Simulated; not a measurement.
Wanted: the native input for a run.

* Task: band structure
* Functional: PBE
* Potentials or basis: built-in PAW
* Cutoff: 420 eV (not typed: the program's choice for these potentials)
* k mesh: 7 × 7 × 5
* Occupations: fermi-dirac, width 0.05 eV
* Spin: no spin polarisation
* Path: [["G", "M", "K", "G", "A", "L", "H", "A"], ["L", "M"], ["K", "H"]]
* Points for each segment of the path: 14

Ti2Sn:

```
Sn Ti
1.0
     4.65300    0.00000    0.00000
    -2.32650    4.02962    0.00000
     0.00000    0.00000    5.70000
Sn Ti
2 4
Direct
  0.66667 0.33333 0.75000
  0.33333 0.66667 0.25000
  0.00000 0.00000 0.50000
  0.00000 0.00000 0.00000
  0.66667 0.33333 0.25000
  0.33333 0.66667 0.75000
```

One way to write it, as run:

input.yaml

```yaml
crystal:
  lattice:
    - [4.653, 0.0, 0.0]
    - [-2.3265, 4.0296162038, 0.0]
    - [0.0, 0.0, 5.7]
  atoms:
    - { symbol: Sn, position: [0.6666666667, 0.3333333333, 0.75] }
    - { symbol: Sn, position: [0.3333333333, 0.6666666667, 0.25] }
    - { symbol: Ti, position: [0.0, 0.0, 0.5] }
    - { symbol: Ti, position: [0.0, 0.0, 0.0] }
    - { symbol: Ti, position: [0.6666666667, 0.3333333333, 0.25] }
    - { symbol: Ti, position: [0.3333333333, 0.6666666667, 0.75] }
hamiltonian:
  xc: pbe
  pseudopotentials: { kind: paw }
kpoints:
  mp_grid: { grid: [7, 7, 5] }
  band_path:
    path:
      - [[0.0, 0.0, 0.0], [0.5, 0.0, 0.0], [0.3333333333, 0.3333333333, 0.0], [0.0, 0.0, 0.0], [0.0, 0.0, 0.5], [0.5, 0.0, 0.5], [0.3333333333, 0.3333333333, 0.5], [0.0, 0.0, 0.5]]
      - [[0.5, 0.0, 0.5], [0.5, 0.0, 0.0]]
      - [[0.3333333333, 0.3333333333, 0.0], [0.3333333333, 0.3333333333, 0.5]]
    npoints: 14
scf:
  occupations: { method: fermi_dirac, width: 0.05 }
  n_extra_bands: 15
output:
  forces: true
  stress: true
  eigenvalues: true
  fatbands: false
```

Potentials or basis: built-in PAW.

Run with:

```sh
$ dft run input.yaml --threads 2 --pin off --max-ram 5632MiB --backend cpu --events-out ev --progress --plain --runs-dir out
```

Results of the run:

- Pressure: 4.3 GPa
- Band gap along the path: none (metal or under the smearing width)

Caveat: spin-orbit coupling is left out, which moves the levels of the heavy elements.

It took 30 s on 2 threads of Intel(R) Xeon(R) Processor @ 2.50GHz (Skylake/Cascade Lake), with other jobs on the host, peak memory 0.62 GiB.
